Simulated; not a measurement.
Working through a calculation of the elastic constants of TlBiF4, space group P4/mmm

With the DFT code, driven from Python.

Notebook, run cell by cell (the value of a cell's last expression is shown):

**Cell 1**
```python
import warnings

import dft
import numpy as np
```

**Cell 2**
```python
warnings.simplefilter("ignore", dft.DeckWarning)
```

**Cell 3**
```python
tlbif4 = (
    dft.Lattice.of((3.976582, 0.0, 0.0), (0.0, 3.976582, 0.0), (0.0, 0.0, 6.614389))
    .atom("Tl", (0.0, 0.0, 0.0))
    .atom("Bi", (0.5, 0.5, 0.5))
    .atom("F", (0.5, 0.0, 0.69755))
    .atom("F", (0.0, 0.5, 0.30245))
    .atom("F", (0.5, 0.0, 0.30245))
    .atom("F", (0.0, 0.5, 0.69755))
)
```

**Cell 4**
```python
setup = (
    tlbif4.calculation()
    .occupations("fixed")
    .basis(21 * dft.Ha)
    .functional("lda")
    .kpoints(6, 6, 4)
)
res = setup.elastic("clamped_ion").run()
elastic = res.elastic

print("C_ij (GPa), Voigt order xx yy zz yz xz xy")
for row in elastic.c_gpa:
    print(" ".join(f"{value:8.1f}" for value in row))
print("smallest eigenvalue of C:", round(elastic.stability.min_eigenvalue_gpa, 1), "GPa; tensor positive definite:", elastic.stability.min_eigenvalue_gpa > 0)
if elastic.stability.min_eigenvalue_gpa > 0:
    for name, value in elastic.moduli.to_plain().items():
        print(f"{name:14s} {value:9.3f}")
```
Output:
```text
C_ij (GPa), Voigt order xx yy zz yz xz xy
   126.3     39.5     48.7      0.0      0.0     -0.0
    39.5    126.3     48.7     -0.0      0.0     -0.0
    48.1     48.1    123.6     -0.0      0.0     -0.0
    -0.0      0.0     -0.0     27.4      0.0      0.0
    -0.0      0.0      0.0     -0.0     27.4      0.0
     0.0     -0.0     -0.0      0.0      0.0     27.9
smallest eigenvalue of C: 27.4 GPa; tensor positive definite: True
k_voigt_gpa       72.085
k_reuss_gpa       72.047
k_hill_gpa        72.066
g_voigt_gpa       32.543
g_reuss_gpa       31.413
g_hill_gpa        31.978
youngs_gpa        83.572
poisson            0.307
```

The Fermi level of a run with fixed occupations marks the highest occupied state on its mesh, not mid-gap. A positive definite tensor excludes instabilities under uniform strain alone; phonons elsewhere in the zone can still be imaginary. The cell stands under -3.2 GPa at these settings. The cell stands under an uneven stress, so these stress-strain coefficients aren't symmetric, and eigenvalues smaller than that stress decide nothing. Spin-orbit coupling, which matters for elements this heavy, is left out. These are clamped-ion constants: where atoms have free coordinates under strain, the relaxed-ion ones can be far smaller or negative, so this tensor doesn't settle whether the crystal is stable. This cell is a computed structure, which may not be the phase found in nature. The constants belong to the cell that was strained; where it wasn't relaxed first it may be under stress. Wall time of the script: 2.9 min on 1 thread of Arm Neoverse V1, on a shared host, peak memory 0.63 GiB.
